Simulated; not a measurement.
The system is ZrBrN.

```xyz
6
Lattice="3.6197 0.0000 0.0000 0.0000 4.1193 0.0000 0.0000 0.0000 9.0224" Properties=species:S:1:pos:R:3 pbc="T T T"
Zr    1.8099    0.0000    8.1381
Zr    0.0000    2.0596    0.8842
Br    1.8099    2.0596    2.9761
Br    0.0000    0.0000    6.0463
N     1.8099    2.0596    8.7471
N     0.0000    0.0000    0.2753
```

The cell is a database's computed one.

Program: an electronic-structure code. Alike in all runs: task band structure; potentials or basis built-in PAW; no spin polarisation; cell as given; k mesh 7 × 7 × 3; cutoff (eV) 420; smearing fermi-dirac 0.05 eV.

**Question.** Order these runs on this cell by their pressure, lowest first.
A. level PBE
B. level LDA
C. level PBEsol

**Answer.** B (-4.5 GPa), C (-2.2 GPa), A (0.9 GPa).

Caveats: this functional lacks dispersion, which binds the layers, so the pressure and a relaxed spacing across them are unreliable (some runs); the PAW data sets come from PBE, with cores solved anew for the run's functional, which leaves a small shift of forces and pressure (some runs).

Wall times with 6 atoms in the input: PBEsol band structure, 39 s; PBE band structure, 44 s; LDA band structure, 57 s. They ran on 2 threads of Intel Xeon at 2.5 GHz (Skylake/Cascade Lake). This isn't a like-for-like benchmark. The hosts were shared, so the times are rough. The program was a development build.
